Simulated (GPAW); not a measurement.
Runs of GPAW 26.7.0 on HfO2. It takes space group Fm-3m (No. 225, cubic). The conventional cell has a = 5.115 Å, b = 5.115 Å, c = 5.115 Å, α = 90.00°, β = 90.00°, γ = 90.00°. Hf (site symmetry m-3m) has 8 O at 2.21 Å as nearest neighbours. O (site symmetry -43m) is surrounded by 4 Hf at 2.21 Å. Measurements of this composition are mostly on another form, of space group No. 14.

```tsv
task	level	potentials or basis	cell	k mesh	band path	band points	optimizer	fmax	max steps	gap on the mesh (eV)	pressure (GPa)	relaxed volume (Å³/atom)
band structure	RPBE	the program's PAW data sets (release 1.2.1) made for this functional, pw	as given	9 × 9 × 9	GXWKGLUWLK,UX	100	-	-	-	3.92	(b)	-
relaxation of cell and atoms	LDA	the program's PAW data sets (release 1.2.1) made for this functional, pw	relaxed	9 × 9 × 9	-	-	LBFGS	0.05 eV/Å	60	3.82	-0.1	10.39
relaxation of cell and atoms	PBEsol	PAW data sets generated in the run's folder for this functional, pw	relaxed	9 × 9 × 9	-	-	BFGS	0.02 eV/Å	60	3.81	0.0	10.70
band structure	LDA	the program's PAW data sets (release 1.2.1) made for this functional, pw	as given	9 × 9 × 9	GXWKGLUWLK,UX	60	-	-	-	3.63	(a)	-
```

Alike in all rows: no spin polarisation; cutoff (eV) 800; smearing fermi-dirac 0.05 eV.

Task: Fill in the values left out.

Result: (a) -17.6; (b) 2.7.

Caveats: spin-orbit coupling is left out, which moves the levels of the heavy elements; the mesh misses the band edges, which the band path finds closer together (some runs); the real-space grid changes only in steps as the cell moves (some runs); an odd mesh through Γ misses points on the zone boundary, where band edges often lie (some runs); so large a pressure means that the cell lies far from this level's equilibrium, or that cutoff or potentials fall short (some runs).

A k mesh can miss the band edges, and the runs leave out spin-orbit coupling on Hf.

Runs at the PBE level aren't shown here.

Wall time of the runs with 3 atoms in the input: LDA band structure, 48 s; RPBE band structure, 63 s; LDA cell relaxation, 77 s; PBEsol cell relaxation, 80 s. They ran on one thread of Arm Neoverse V2. This isn't a like-for-like benchmark. The hosts were shared, so the times are rough.
